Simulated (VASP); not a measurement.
## Cu16O7 (a cell with a defect): single point with PBE

Cu16O7 (a cell with a defect):

```
Cu O
1.0
    -4.26000    4.26000    4.26000
     4.26000   -4.26000    4.26000
     4.26000    4.26000   -4.26000
Cu O
16 7
Direct
  0.20724 0.20724 0.20724
  0.75203 0.75203 0.26103
  0.75203 0.26103 0.75203
  0.26103 0.75203 0.75203
  0.73897 0.49100 0.49100
  0.24797 0.00000 0.50900
  0.24797 0.50900 0.00000
  0.79276 0.00000 0.00000
  0.49100 0.49100 0.73897
  0.00000 0.00000 0.79276
  0.00000 0.50900 0.24797
  0.50900 0.00000 0.24797
  0.49100 0.73897 0.49100
  0.00000 0.24797 0.50900
  0.00000 0.79276 0.00000
  0.50900 0.24797 0.00000
  0.50000 0.50000 0.00000
  0.50000 0.00000 0.50000
  0.00000 0.50000 0.50000
  0.47318 0.47318 0.47318
  0.00000 0.00000 0.52682
  0.00000 0.52682 0.00000
  0.52682 0.00000 0.00000
```

The cell isn't the ideal one: O vacancy, charge +2, ions relaxed.

```json
{
 "Program": "VASP 6.6.1",
 "Task": "single point",
 "Functional": "PBE",
 "Potentials or basis": "VASP PAW PBE potentials, release 64 (Cu, O)",
 "Cutoff": "520 eV",
 "k mesh": "3 × 3 × 3",
 "Occupations": "fermi-dirac, width 0.01 eV",
 "Spin": "no spin polarisation"
}
```

| Item | Value |
| --- | --- |
| Largest force | 0.030 eV/Å |
| Band gap on the k mesh | none (metal or under the smearing width) |

Forces in eV/Å, atoms in the order of the input:
```
Cu  -0.015 -0.015 -0.015
Cu  -0.003 -0.003  0.000
Cu  -0.003  0.000 -0.003
Cu   0.000 -0.003 -0.003
Cu   0.000  0.003  0.003
Cu  -0.003  0.000  0.003
Cu  -0.003  0.003  0.000
Cu  -0.015  0.015  0.015
Cu   0.003  0.003  0.000
Cu   0.015  0.015 -0.015
Cu   0.000  0.003 -0.003
Cu   0.003  0.000 -0.003
Cu   0.003  0.000  0.003
Cu   0.000 -0.003  0.003
Cu   0.015 -0.015  0.015
Cu   0.003 -0.003  0.000
O    0.000  0.000  0.000
O    0.000  0.000  0.000
O    0.000  0.000  0.000
O   -0.018 -0.018 -0.018
O    0.018  0.018 -0.018
O    0.018 -0.018  0.018
O   -0.018  0.018  0.018
```

Levels at points of the mesh, in eV from the Fermi level:
```csv
k point,band 105,band 106,band 107,band 108,band 109,band 110
"(0.00, 0.00, 0.00)",-0.26,-0.26,0.22,0.22,0.22,1.25
```

Run time: 9.1 min on 1 thread of Intel(R) Xeon(R) Platinum 8488C (Sapphire Rapids) (shared host), peak memory 0.46 GiB.

Caveat: the cell carries a net charge on a neutralising background, which shifts energy and pressure; the cell is charged against a uniform background, so pressure and absolute levels hang on convention; the run has no spin polarisation; semilocal functionals often make such compounds metallic where correlation or magnetic order opens a gap, which also shifts bond lengths.
